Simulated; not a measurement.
## EuMg2Bi2: the effect of Hubbard term

The system is EuMg2Bi2.

```
Bi Eu Mg
1.0
     4.77160    0.00000    0.00000
    -2.38580    4.13233    0.00000
     0.00000    0.00000    7.83650
Bi Eu Mg
2 1 2
Direct
  0.33333 0.66667 0.75008
  0.66667 0.33333 0.24992
  0.00000 0.00000 0.00000
  0.33333 0.66667 0.37240
  0.66667 0.33333 0.62760
```

Alike in all runs:

- Program: an electronic-structure code
- Task: density of states
- Functional: r2SCAN
- Potentials or basis: built-in PAW
- Cutoff: 500 eV
- Density cutoff: 2000 eV
- k mesh: 5 × 5 × 3
- Occupations: fermi-dirac, width 0.05 eV
- Spin: collinear spin, ferromagnetic start
- Starting moments: [0.0, 0.0, 7.0, 0.0, 0.0] μB
- Hubbard projectors: ortho-atomic (the default)
- Double counting: fll (the default)

Problem. One run gave: gap on the mesh 0.64 eV; pressure 0.7 GPa. Which Hubbard term did it use?
A. Eu f U = 5 eV
B. none
C. Eu f U = 8 eV
D. Eu f U = 2 eV
E. Eu f U = 6 eV

Solution. D.

| Hubbard term | gap on the mesh (eV) | pressure (GPa) |
| --- | --- | --- |
| none | 0.25 | 0.6 |
| Eu f U = 2 eV | 0.64 | 0.7 |
| Eu f U = 5 eV | 0.83 | 0.8 |
| Eu f U = 6 eV | 0.85 | 0.9 |
| Eu f U = 3 eV | 0.73 | 0.8 |
| Eu f U = 4 eV | 0.79 | 0.8 |
| Eu f U = 8 eV | 0.88 | 0.9 |

Caveats: the magnetic or orbital state may not be the lowest; odd divisions of the mesh miss points on the zone boundary, where band edges often lie, so the gap on the mesh can be too wide; spin-orbit coupling is left out, which as a rule narrows the gap of such compounds by several tenths of an eV; the PAW data sets come from PBE, with cores solved anew for the run's functional, which leaves a small shift of forces and pressure; the density of states is complete only up to the lowest level of the last band computed; without U or exact exchange the f levels are misplaced, which can shift volumes (some runs).

A k mesh can miss the band edges.

A gap of «none» marks a metal or a gap under the smearing width.

Not every run made on this cell is shown here.

Time and hardware: 7 timed runs behind this (inputs of 5 atoms) needed 34 to 50 s of wall time each (median 39 s), on 2 threads of Arm Neoverse V1 or Arm Neoverse V2. Launch command: `dft run input.yaml --threads 2 --pin off --max-ram 5632MiB --backend cpu --events-out ev --progress --plain --runs-dir out`. The hosts were shared, so the times are rough. The program was a development build.
